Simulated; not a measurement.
# MoS2 (R3m): reference runs

How does MoS2 come out in PBE? The cell is run as given and disturbed.

Everything below comes from runs of the program. Logs are shortened: lines on timing, memory, paths and dates and some standing lists are left out, and cuts for length are marked.

## (1) Starting point

Symmetry: R3m, No. 160, trigonal system. The conventional cell has a = 3.163 Å, b = 3.163 Å, c = 18.370 Å, α = 90.00°, β = 90.00°, γ = 120.00°. Mo (site symmetry 3m) has 6 S at 2.36 Å as nearest neighbours. S (site symmetry 3m) is surrounded by 3 Mo at 2.36 Å. S (site symmetry 3m) has 3 Mo at 2.36 Å as nearest neighbours.

Measurements of this composition are mostly on another form, of space group No. 194.

## (2) Single point, PBE

The input, input.yaml:

```yaml
crystal:
  lattice:
    - [1.58149989, 0.91307939, 6.12332821]
    - [-1.58149989, 0.91307939, 6.12332821]
    - [0.0, -1.82615878, 6.12332821]
  atoms:
    - { symbol: Mo, position: [0.0, 0.0, 0.0] }
    - { symbol: S, position: [0.7484, 0.7484, 0.7484] }
    - { symbol: S, position: [0.5849, 0.5849, 0.5849] }
kpoints:
  mp_grid: { grid: [10, 10, 10] }
scf:
  occupations: { method: fermi_dirac, width: 0.05 }
hamiltonian:
  xc: pbe
  pseudopotentials: { kind: all_electron, lapw: { basis_error: 0.001 } }
output:
  forces: true
  stress: true
  eigenvalues: true
  populations: true
```

Potentials or basis: all-electron LAPW, scalar-relativistic.

Launch:

```console
dft run input.yaml --threads 2 --pin off --max-ram 6144MiB --backend cpu --events-out ev --progress --plain --runs-dir out
```

Log:

```text
Warning: RAYON_NUM_THREADS=2 ignored (pool sized by the plan → 2); use --threads N
Mo: projections on atomic orbitals take those of the free atom 1s2 2s2 2p6 3s2 3p6 3d10 4s2 4p6 4d5 5s1, of charge +0.00 (hamiltonian.pseudopotentials.projection_atoms)
S: projections on atomic orbitals take those of the free atom 1s2 2s2 2p6 3s2 3p4, of charge +0.00 (hamiltonian.pseudopotentials.projection_atoms)
LAPW: plane waves up to 8.452 Å⁻¹, error target 1.0e-3 eV per atom; small_component_spin mean_spin; S in spheres of 1.051 Å, 14 of its electrons in bands, Dirac shells []; Mo in spheres of 1.314 Å, 30 of its electrons in bands, Dirac shells [] (how accurate: hamiltonian.pseudopotentials.lapw.basis_error, Limitations)
Engine: dft, x86_64-unknown-linux-gnu
Pseudopotentials: kind: all_electron
Pseudopotential: Mo, LAPW, valence charge 30, lapw/all_electron/scalar/gaussian/Mo, Koelling and Harmon's equation, gaussian nucleus
Pseudopotential: S, LAPW, valence charge 14, lapw/all_electron/scalar/gaussian/S, Koelling and Harmon's equation, gaussian nucleus
Functional definition: PBE
  parameter kappa = 0.804
  parameter beta = 0.06672455060314922
  exchange = pbe_x(kappa = kappa, mu = beta*pi^2/3)
  correlation = pbe_c(beta = beta)
Crystal: 3 atoms, lattice volume = 53.054 Å³
Basis set: ecut = 272.18111037438416 eV, 563 PW (Γ), FFT grids on a1−a3, a2−a3, a3, exchange–correlation at level 2
Bands: 35, of which v1, the nominal top of the filled ones, is band 29 counted from 1 (28 counted from 0)
Symmetry: 6 space group operations
Space group: R3m (ITA 160), of the structure as read, at distance tolerance 3.8e-5 Å
k-points: 116 of 1000 (time reversal used)
Non-local potential: Mo, projectors of the file, none
Non-local potential: S, projectors of the file, none
Initial density: superposition of atomic densities (chi_scale 0.1, normalization cell, long waves kept (reshape's long-wave potential 0.14 eV rms))
Initial wavefunctions: plane waves of lowest kinetic energy (no species holds an atomic orbital)
Functional: x = pbe(κ = 0.804, μ = 0.2195149727645171), c = pbe(β = 0.06672455060314922)
iter 1 solved again at ethr=5.20e-3 eV; its pass at ethr=1.00e-1 eV (dr2=3.02e0 eV) is discarded
SCF iter   1: F=—  HF=-131907.078404 eV  |F-HF|=—  |Δ(HF+E_count)|=         —  Δρ=6.57e-2  dr2=3.02e0  ethr=5.20e-3  ⟨swp⟩=2.0  Hψ=27175  notcnv=0
preconditioner: auto → Resta (q_TF=auto, 2.769 Å⁻¹)  ε∞=5.2  [insulator: Δε(μ)=0.906 eV  Ē_g=10.597 eV  σ=0.050 eV  W_gap=1.00  n_scr=22 (ndim 8)  ℏωp=21.6 eV  f_vac=0.110  D(μ)=0.00/eV (n_scr^D=0)  ε∞_Penn≈5.2]
SCF iter   2: F=—  HF=-131906.260219 eV  |F-HF|=—  |Δ(HF+E_count)|=   8.18e-1  Δρ=3.49e-2  dr2=2.42e0  ethr=5.20e-3  ⟨swp⟩=3.0  Hψ=12254  notcnv=0
SCF iter   3: F=—  HF=-131905.797344 eV  |F-HF|=—  |Δ(HF+E_count)|=   4.63e-1  Δρ=1.87e-2  dr2=2.56e-1  ethr=4.17e-3  ⟨swp⟩=2.0  Hψ=10907  notcnv=0
SCF iter   4: F=—  HF=-131905.740055 eV  |F-HF|=—  |Δ(HF+E_count)|=         —  Δρ=4.09e-3  dr2=2.76e-2  ethr=4.41e-4  ⟨swp⟩=3.0  Hψ=12441  notcnv=0
the basis was enlarged: its passes take 403.7 KiB over the memory plan, 2 of 2 planned eigensolver slots
SCF iter   5: F=—  HF=-131905.735912 eV  |F-HF|=—  |Δ(HF+E_count)|=   4.14e-3  Δρ=2.37e-3  dr2=6.24e-3  ethr=4.77e-5  ⟨swp⟩=2.0  Hψ=12054  notcnv=0
SCF iter   6: F=—  HF=-131905.735112 eV  |F-HF|=—  |Δ(HF+E_count)|=   7.99e-4  Δρ=8.74e-4  dr2=7.45e-4  ethr=1.08e-5  ⟨swp⟩=2.0  Hψ=11370  notcnv=0
iter 7 solved again at ethr=5.19e-8 eV; its pass at ethr=1.28e-6 eV (dr2=3.01e-5 eV) is discarded
SCF iter   7: F=—  HF=-131905.735133 eV  |F-HF|=—  |Δ(HF+E_count)|=   2.01e-5  Δρ=1.33e-4  dr2=3.00e-5  ethr=5.19e-8  ⟨swp⟩=2.0  Hψ=19730  notcnv=0
SCF iter   8: F=—  HF=-131905.735153 eV  |F-HF|=—  |Δ(HF+E_count)|=   2.03e-5  Δρ=8.19e-5  dr2=9.09e-6  ethr=5.18e-8  ⟨swp⟩=3.0  Hψ=11907  notcnv=0
SCF iter   9: F=—  HF=-131905.735155 eV  |F-HF|=—  |Δ(HF+E_count)|=   1.73e-6  Δρ=1.60e-5  dr2=2.35e-7  ethr=1.57e-8  ⟨swp⟩=3.0  Hψ=11825  notcnv=0
SCF iter  10: F=-131905.735155 eV  HF=-131905.735155 eV  |F-HF|=3.14e-9  |Δ(HF+E_count)|=   7.25e-8  Δρ=4.64e-6  dr2=1.56e-8  ethr=4.05e-10  ⟨swp⟩=3.0  Hψ=11987  notcnv=0
SCF 1 converged in 10 iterations: F = -131905.735155 eV  dr2 = 1.56e-8
SCF converged after 10 iterations
Free energy (F): -131905.735155 eV
Harris-Foulkes:  -131905.735155 eV  (|F-HF|=3.14e-9)
Internal energy: -131905.735149 eV  (E = F + TS)
E sigma→0 (E₀):  -131905.735152 eV
Entropy (-TS):   -0.000006 eV (-0.002 meV/atom)
Fermi energy:    12.912707 eV
--- Per-component energies (eV) ---
  E_band       = -6795.292232
  E_kinetic    = 136008.759337
  E_xc         = -4769.252919
  E_electrostatic = -263145.241567  (all electrons and nuclei)
  E_smearing   = -0.000006  (= −TS)
  E_closure    = 0.000000  (closes the sum)
  E_atoms      = -131884.088107  (free atoms, spherical and without spin; not in F)
  Σ components = -131905.735155   (vs F -131905.735155, Δ=0.00e0)
  Basis errors (estimates in eV, not in F): energy 4.8e-4 per atom: plane waves 4.3e-4 (2.5e-4 summed), levels above the bands 8.8e-64, relativity 2.9e-8, radial functions 4.8e-5, core shells 4.9e-7; eigenvalues (radial functions only) 1.0e-6; not estimated: angular momenta, meshes, grids; target (lapw.basis_error) 1.0e-3; muffin-tin radii S 1.051 Å, Mo 1.314 Å
--- Forces (eV/Å), atoms counted from 1 ---
  atom   1  Mo     0.00000000     0.00000000    -0.00260101
  atom   2  S      0.00000000    -0.00000000     1.29229089
  atom   3  S     -0.00000000     0.00000000    -1.28972577
  max |Σ_I F_I| component: 3.59e-5 eV/Å
--- Stress (GPa, compression-positive) ---
        6.954497       0.000000       0.000000
        0.000000       6.954497       0.000000
        0.000000       0.000000      13.957301
  P = ⅓ Tr σ = 9.2888 GPa (92.888 kbar)
--- Band table (eV; the first three rows and the last of 116) ---
  k-point 0: bands = ["-363.9041", "-363.8872", "-363.8872", "-205.7851", "-205.7851", "-205.7732", "-205.7660", "-205.7660", "-193.5463", "-193.5417", "-138.3381", "-138.3381", "-138.3338", "-138.3338", "-138.2832", "-138.2776", "-49.1145", "-23.2855", "-23.0695", "-23.0695", "-2.7848", "-0.9458", "5.3603", "8.7280", "8.7280", "9.9290", "9.9290", "11.2593", "11.4236", "14.4861", "14.4861", "15.0034", "15.0034", "17.8523", "20.5799"]
  k-point 1: bands = ["-363.9041", "-363.8872", "-363.8872", "-205.7851", "-205.7851", "-205.7732", "-205.7660", "-205.7660", "-193.5463", "-193.5417", "-138.3381", "-138.3381", "-138.3338", "-138.3338", "-138.2832", "-138.2776", "-49.1105", "-23.2774", "-23.1103", "-23.0786", "-2.6284", "-0.9053", "5.5337", "8.4232", "8.8930", "9.4500", "9.6924", "11.2892", "11.5260", "14.4135", "14.5327", "14.7458", "14.8431", "18.5463", "20.8921"]
  k-point 2: bands = ["-363.9041", "-363.8872", "-363.8872", "-205.7851", "-205.7851", "-205.7732", "-205.7660", "-205.7660", "-193.5463", "-193.5417", "-138.3381", "-138.3381", "-138.3339", "-138.3338", "-138.2832", "-138.2776", "-49.1000", "-23.2559", "-23.2158", "-23.1025", "-2.1950", "-0.7927", "5.9276", "7.8178", "8.5989", "9.1800", "9.3441", "11.0822", "11.2534", "13.8948", "14.4541", "14.7452", "15.3248", "19.7688", "21.0115"]
  k-point 115: bands = ["-363.9041", "-363.8872", "-363.8872", "-205.7851", "-205.7851", "-205.7732", "-205.7660", "-205.7660", "-193.5463", "-193.5417", "-138.3381", "-138.3381", "-138.3338", "-138.3338", "-138.2831", "-138.2776", "-49.1145", "-23.2856", "-23.0695", "-23.0695", "-2.5729", "-1.3269", "6.2764", "8.7158", "8.7158", "9.1026", "9.9530", "9.9530", "12.5902", "14.5691", "14.5691", "14.8829", "14.8829", "17.8915", "21.0215"]
--- Löwdin populations: 3 sites ---
  site symbol       q [e]
     0     Mo     41.6951
     1      S     16.0497
     2      S     16.0528
  spilling = 0.002735 (of n_electrons = 74.000000)
```

Run time: 1.7 min. Hardware: 2 threads of Intel Xeon at 2.50GHz (Skylake/Cascade Lake), shared host; peak memory 0.59 GiB.

Results:

```
Free energy            : -131905.7352 eV
Pressure               : 9.3 GPa
Largest force          : 1.292 eV/Å
Band gap on the k mesh : 0.80 eV, indirect (least direct gap 1.92 eV)
```

Forces on the atoms (eV/Å):
```
Mo   0.000  0.000 -0.003
S    0.000  0.000  1.292
S    0.000  0.000 -1.290
```

Stress tensor (GPa, compression positive):
```
 6.95  0.00  0.00
 0.00  6.95  0.00
 0.00  0.00 13.96
```

Caveat: forces of over 1 eV/Å show positions far from the minimum, so gaps and moduli don't describe the material at rest.

## (3) Equation of state, PBE

Potentials or basis: all-electron LAPW, scalar-relativistic.

No new run: the results of the series are fitted here.

Results:

| Property | Result |
| --- | --- |
| Equilibrium volume | 18.76 Å³/atom (rough: see the caveat) |
| Bulk modulus at fixed shape and positions | 138 GPa (rough) |

Energy against volume, from the lowest point:
| volume (Å³/atom) | energy (meV/atom) |
| --- | --- |
| 16.624 | 130.21 |
| 16.977 | 87.41 |
| 17.331 | 54.21 |
| 17.685 | 29.67 |
| 18.038 | 12.95 |
| 18.392 | 3.29 |
| 18.746 | 0.00 |

Caveat: the minimum lies near or beyond the end of the volumes run; the cell was scaled at fixed shape and fractional positions, which overstates the stiffness of a crystal with free parameters, most of all of layers and chains.

## (4) Single point, PBE (atoms moved at random, drawn with an rms of 0.05 Å)

input.yaml, as its differences from that of step 2:

```diff
@@ -6,5 +6,5 @@
   atoms:
-    - { symbol: Mo, position: [0.0, 0.0, 0.0] }
-    - { symbol: S, position: [0.7484, 0.7484, 0.7484] }
-    - { symbol: S, position: [0.5849, 0.5849, 0.5849] }
+    - { symbol: Mo, position: [-0.002921, -0.005895, 0.014654] }
+    - { symbol: S, position: [0.743157, 0.768903, 0.733111] }
+    - { symbol: S, position: [0.586237, 0.599363, 0.574267] }
 kpoints:
```

Potentials or basis: all-electron LAPW, scalar-relativistic.

Launch:

```console
dft run input.yaml --threads 2 --pin off --max-ram 6144MiB --backend cpu --events-out ev --progress --plain --runs-dir out
```

Log:

```text
Warning: RAYON_NUM_THREADS=2 ignored (pool sized by the plan → 2); use --threads N
Mo: projections on atomic orbitals take those of the free atom 1s2 2s2 2p6 3s2 3p6 3d10 4s2 4p6 4d5 5s1, of charge +0.00 (hamiltonian.pseudopotentials.projection_atoms)
S: projections on atomic orbitals take those of the free atom 1s2 2s2 2p6 3s2 3p4, of charge +0.00 (hamiltonian.pseudopotentials.projection_atoms)
LAPW: plane waves up to 8.795 Å⁻¹, error target 1.0e-3 eV per atom; small_component_spin mean_spin; S in spheres of 1.019 Å, 14 of its electrons in bands, Dirac shells []; Mo in spheres of 1.263 Å, 30 of its electrons in bands, Dirac shells [] (how accurate: hamiltonian.pseudopotentials.lapw.basis_error, Limitations)
[... 7 set-up lines as earlier in the session ...]
[... 45 lines left out ...]
--- Forces (eV/Å), atoms counted from 1 ---
  atom   1  Mo    -0.81766758     1.76999429    -0.75255131
  atom   2  S      0.52026563    -0.97039779     2.13261576
  atom   3  S      0.29740215    -0.79959766    -1.38005640
  max |Σ_I F_I| component: 8.05e-6 eV/Å
--- Stress (GPa, compression-positive) ---
        6.358230       1.163566       0.919555
        1.163566      10.811242      -0.637190
        0.919555      -0.637190      17.765861
  P = ⅓ Tr σ = 11.6451 GPa (116.451 kbar)
--- Band table (eV; the first three rows and the last of 504) ---
  k-point 0: bands = ["-363.8762", "-363.8620", "-363.8553", "-205.7592", "-205.7537", "-205.7455", "-205.7399", "-205.7338", "-193.5564", "-193.5347", "-138.3486", "-138.3479", "-138.3274", "-138.3251", "-138.2928", "-138.2660", "-49.1119", "-23.2954", "-23.0960", "-23.0590", "-2.8391", "-0.9507", "5.3205", "8.5301", "8.7117", "9.4778", "10.2573", "11.2147", "11.5358", "14.0291", "14.7454", "15.0136", "15.2166", "17.8730", "20.6003"]
  k-point 1: bands = ["-363.8762", "-363.8620", "-363.8553", "-205.7592", "-205.7537", "-205.7455", "-205.7399", "-205.7338", "-193.5564", "-193.5347", "-138.3486", "-138.3479", "-138.3274", "-138.3251", "-138.2928", "-138.2660", "-49.1078", "-23.2869", "-23.1370", "-23.0695", "-2.6781", "-0.9198", "5.4977", "8.3948", "8.7126", "9.0954", "9.9588", "11.2554", "11.5832", "14.3235", "14.3740", "14.8495", "15.0369", "18.5250", "20.9172"]
  k-point 2: bands = ["-363.8762", "-363.8620", "-363.8553", "-205.7592", "-205.7537", "-205.7455", "-205.7399", "-205.7338", "-193.5564", "-193.5347", "-138.3486", "-138.3479", "-138.3274", "-138.3251", "-138.2928", "-138.2660", "-49.0971", "-23.2649", "-23.2449", "-23.0946", "-2.2319", "-0.8350", "5.8987", "7.8065", "8.3759", "9.1648", "9.3809", "11.0196", "11.2526", "13.8749", "14.5607", "14.8577", "15.2472", "19.7227", "21.0842"]
  k-point 503: bands = ["-363.8762", "-363.8620", "-363.8553", "-205.7592", "-205.7537", "-205.7455", "-205.7399", "-205.7338", "-193.5564", "-193.5347", "-138.3486", "-138.3479", "-138.3274", "-138.3251", "-138.2929", "-138.2660", "-49.1119", "-23.2955", "-23.0960", "-23.0590", "-2.6441", "-1.3108", "6.1951", "8.5181", "8.7027", "9.1262", "9.5347", "10.2919", "12.6304", "14.1050", "14.7006", "15.0321", "15.0974", "17.8933", "21.0176"]
--- Löwdin populations: 3 sites ---
  site symbol       q [e]
     0     Mo     41.7051
     1      S     16.0373
     2      S     16.0520
  spilling = 0.002779 (of n_electrons = 74.000000)
```

It took 6.1 min on 2 threads of Intel Xeon at 2.50GHz (Skylake/Cascade Lake), shared host; peak memory 1.7 GiB.

Results:

```
Free energy            : -131905.6006 eV
Pressure               : 11.6 GPa
Largest force          : 2.400 eV/Å
Band gap on the k mesh : 0.68 eV, indirect (least direct gap 1.47 eV)
```

Forces on the atoms (eV/Å):
```
Mo  -0.818  1.770 -0.753
S    0.520 -0.970  2.133
S    0.297 -0.800 -1.380
```

Stress tensor (GPa, compression positive):
```
 6.36  1.16  0.92
 1.16 10.81 -0.64
 0.92 -0.64 17.77
```

Levels at points of the mesh, in eV from the valence-band top:
| k point | band 27 | band 28 | band 29 | band 30 | band 31 | band 32 |
| --- | --- | --- | --- | --- | --- | --- |
| (0.00, 0.00, 0.00) | -2.37 | -1.42 | -1.09 | 1.40 | 2.12 | 2.38 |
| (0.00, 0.00, -0.50) | -2.55 | -2.08 | -1.74 | 1.22 | 1.82 | 3.33 |
| (0.00, -0.50, 0.00) | -2.30 | -2.15 | -1.46 | 1.39 | 1.87 | 3.04 |
| (0.00, -0.50, -0.50) | -2.93 | -2.29 | -1.38 | 1.27 | 1.93 | 2.76 |
| (-0.50, 0.00, 0.00) | -2.39 | -2.24 | -1.46 | 1.31 | 1.85 | 2.97 |
| (-0.50, 0.00, -0.50) | -2.81 | -2.26 | -1.33 | 1.33 | 1.95 | 2.73 |
| (-0.50, -0.50, 0.00) | -3.08 | -2.18 | -1.64 | 1.19 | 1.89 | 3.13 |
| (-0.50, -0.50, -0.50) | -3.10 | -2.34 | 0.00 | 1.47 | 2.07 | 2.40 |

A k mesh can miss the band edges.

## (5) Overview

| task | cell | cutoff (eV) | gap on the mesh (eV) | pressure (GPa) | largest force (eV/Å) |
| --- | --- | --- | --- | --- | --- |
| single point | as given | 272 | 0.80 | 9.3 | 1.29 |
| equation of state | as given | - | - | - | - |
| single point | atoms moved at random, drawn with an rms of 0.05 Å | 295 | 0.68 | 11.6 | 2.40 |

Alike in all rows: level PBE; potentials or basis all-electron LAPW, scalar-relativistic; no spin polarisation; k mesh 10 × 10 × 10; smearing fermi-dirac 0.05 eV; basis error allowed 0.001 eV/atom.

Caveats: forces of over 1 eV/Å show positions far from the minimum, so gaps and moduli don't describe the material at rest (some runs); the minimum lies near or beyond the end of the volumes run (some runs); the cell was scaled at fixed shape and fractional positions, which overstates the stiffness of a crystal with free parameters, most of all of layers and chains (some runs).

Compare energies only between runs with the same functional and basis.
